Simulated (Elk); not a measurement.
The system is AgI.

```
CELL_PARAMETERS angstrom
0.00000 3.23650 3.23650
3.23650 0.00000 3.23650
3.23650 3.23650 0.00000
ATOMIC_POSITIONS crystal
I 0.75000 0.75000 0.75000
Ag 0.00000 0.00000 0.00000
```

Measurements of this composition are mostly on another form, of space group No. 229.

Base run:

```yaml
Program: Elk 11.2.3 (patched build)
Functional: PBEsol
Potentials_or_basis: APW+lo
rgkmax: 8
k_mesh: 7 × 7 × 7
Occupations: fermi-dirac, width 0.05 eV
Spin: no spin polarisation
```

Its results: band gap on the k mesh 1.19 eV, direct.

Problem. The run is repeated on the same cell with these changes: functional from PBEsol to LDA. What comes out?

Solution. Band gap on the k mesh 1.05 eV, direct.

Caveats: spin-orbit coupling is left out, which moves the levels of the heavy elements; some core charge leaks from the spheres.

Wall-clock times with 2 atoms in the input: PBEsol band structure, 27 s; LDA band structure, 28 s. They ran on 2 threads of Arm Neoverse V1. Launch command: `OMP_NUM_THREADS=2 elk`. Each time covers all that its run computed. The hosts were shared with other jobs.
